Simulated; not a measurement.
The following input was run with an electronic-structure code.

```yaml
crystal:
  lattice:
    - [1.4361006722, 0.8291331097, 4.90190054]
    - [-1.4361006722, 0.8291331097, 4.90190054]
    - [0.0, -1.6582662194, 4.90190054]
  atoms:
    - { symbol: Li, position: [0.0, 0.0, 0.0] }
    - { symbol: Ga, position: [0.5, 0.5, 0.5] }
    - { symbol: O, position: [0.2319238797, 0.2319238797, 0.2319238797] }
    - { symbol: O, position: [0.7680761203, 0.7680761203, 0.7680761203] }
basis:
  ecutwfc: 420
kpoints:
  mp_grid: { grid: [9, 9, 9] }
hamiltonian:
  xc: pbesol
scf:
  occupations: { method: gaussian, width: 0.02 }
output:
  forces: true
  stress: true
  eigenvalues: true
  populations: true
```

It can be run as
```bash
dft run input.yaml --threads 1 --pin off --backend cpu --events-out ev --progress --plain --runs-dir out  # memory cap (--max-ram) not shown
```

The calculation used an electronic-structure code, DFT PBEsol, scalar-relativistic, plane waves, PAW.

From the run's log, abridged:

```
Pseudopotentials: kind: paw
Pseudopotential: Li, paw, valence charge 3, recommended cutoff 420 eV (normal)
Pseudopotential: Ga, paw, valence charge 13, recommended cutoff 420 eV (normal)
Pseudopotential: O, paw, valence charge 6, recommended cutoff 420 eV (normal)
Functional definition: PBEsol
Crystal: 4 atoms, lattice volume = 35.021 Å³
Basis set: ecut = 420 eV, 671 PW (Γ), FFT grids on a1−a3, a2−a3, a3, exchange–correlation on 40×40×72 points (8 copies of the dense FFT grid, shifted against one another)
Bands: 18, of which v1, the nominal top of the filled ones, is band 14 counted from 1 (13 counted from 0)
Symmetry: 12 space group operations
Space group: R-3m (ITA 166), of the structure as read, at distance tolerance 3.3e-5 Å
k-points: 85 of 729
Initial density: superposition of atomic densities (neutral atoms: chi_scale 0, normalization atom), corrected by the library's trained network
Initial wavefunctions: pseudopotential atomic-orbital guess
Functional: x = pbesol(κ = 0.804, μ = 0.12345679), c = pbesol(β = 0.046)
SCF iter   1: F=—  HF=-5070.523915 eV  |F-HF|=—  |Δ(HF+E_count)|=         —  Δρ=1.61e-2  dr2=6.74e-2  ethr=1.77e-3  ⟨swp⟩=6.1  Hψ=6881  notcnv=0
SCF iter   2: F=—  HF=-5070.504218 eV  |F-HF|=—  |Δ(HF+E_count)|=   1.97e-2  Δρ=3.05e-3  dr2=2.71e-3  ethr=2.41e-4  ⟨swp⟩=2.8  Hψ=3449  notcnv=0
SCF iter   3: F=—  HF=-5070.503583 eV  |F-HF|=—  |Δ(HF+E_count)|=   6.35e-4  Δρ=9.39e-4  dr2=1.12e-4  ethr=9.67e-6  ⟨swp⟩=2.0  Hψ=2360  notcnv=0
SCF iter   4: F=—  HF=-5070.503587 eV  |F-HF|=—  |Δ(HF+E_count)|=   3.58e-6  Δρ=1.84e-4  dr2=1.21e-5  ethr=4.00e-7  ⟨swp⟩=2.0  Hψ=2443  notcnv=0
SCF iter   5: F=—  HF=-5070.503572 eV  |F-HF|=—  |Δ(HF+E_count)|=   1.47e-5  Δρ=2.67e-5  dr2=1.26e-7  ethr=4.32e-8  ⟨swp⟩=2.0  Hψ=2463  notcnv=0
SCF iter   6: F=-5070.503572 eV  HF=-5070.503572 eV  |F-HF|=3.09e-9  |Δ(HF+E_count)|=   1.26e-9  Δρ=5.07e-6  dr2=6.79e-9  ethr=3.57e-10  ⟨swp⟩=5.0  Hψ=6771  notcnv=0
SCF 1 converged in 6 iterations: F = -5070.503572 eV  dr2 = 6.79e-9
SCF converged after 6 iterations
Free energy (F): -5070.503572 eV
Harris-Foulkes:  -5070.503572 eV  (|F-HF|=3.09e-9)
Internal energy: -5070.503572 eV  (E = F + TS)
E sigma→0 (E₀):  -5070.503572 eV
Fermi energy:    9.911508 eV
--- Per-component energies (eV) ---
  E_band       = -88.911697
  E_kinetic    = 496.147699
  E_local      = -2968.263585  (includes V_loc(G=0)·N_el)
  E_nonlocal   = 499.594895
  E_hartree    = 1328.538343
  E_xc         = -226.586284
  E_vxc        = -261.654112  (∫ρ·V_xc dr)
  E_paw        = -2284.500475  (= ΣΔE_a)
  E_vpaw       = -511.821117  (= ΣTr[D̂ρ^β])
  E_aug_tail   = 0.005044  (compensation charges beyond the density's cutoff)
  E_ewald      = -1916.372762
  E_core_change = 0.933554  (= ΣΔE_core)
  E_smearing   =  0.000000  (= −TS)
--- Forces (eV/Å), atoms counted from 1 ---
  atom   1  Li     0.00000000     0.00000000     0.00000000
  atom   2  Ga     0.00000000     0.00000000     0.00000000
  atom   3  O      0.00000000     0.00000000     3.07719379
  atom   4  O      0.00000000     0.00000000    -3.07719379
--- Stress (GPa, compression-positive) ---
       19.858881       0.000000       0.000000
        0.000000      19.858881       0.000000
        0.000000       0.000000      15.644896
  P = ⅓ Tr σ = 18.4542 GPa (184.542 kbar)
--- Band table (eV; the first three rows and the last of 85) ---
  k-point 0: bands = ["-35.1880", "-11.4783", "-8.8970", "-4.6692", "-4.6692", "-4.5016", "-4.2045", "-4.2045", "3.1317", "7.0155", "7.0155", "7.0652", "7.3985", "7.3985", "12.1845", "14.9494", "19.0237", "21.6474"]
  k-point 1: bands = ["-35.1847", "-11.3081", "-8.9326", "-4.6283", "-4.5688", "-4.4682", "-4.2101", "-4.1935", "3.1697", "6.0062", "6.6547", "6.7286", "7.4084", "7.5048", "12.8961", "15.5700", "18.8356", "21.0504"]
  k-point 2: bands = ["-35.1764", "-10.8368", "-9.0259", "-4.5410", "-4.4742", "-4.3605", "-4.2030", "-4.0101", "3.1334", "4.3826", "5.8291", "6.0106", "7.3247", "7.5318", "14.2580", "16.6315", "18.2440", "20.3899"]
  k-point 84: bands = ["-35.1847", "-11.2618", "-9.0328", "-4.6277", "-4.5758", "-4.4425", "-4.2101", "-4.1961", "3.8464", "5.6499", "6.3069", "6.5993", "7.1929", "7.5579", "14.1085", "15.3574", "18.2511", "20.8421"]
--- Löwdin populations: 4 sites ---
  site symbol q [e]
     0     Li      2.2139
     1     Ga     12.0992
     2      O      6.7763
     3      O      6.7763
  spilling = 0.004791 (of n_electrons = 28.000000)
```

The calculation finished and met its thresholds.

Run time: the PBEsol single point behind this (4 atoms in its input) took 4.1 s of wall time on one thread (processor not recorded). The program was a development build.
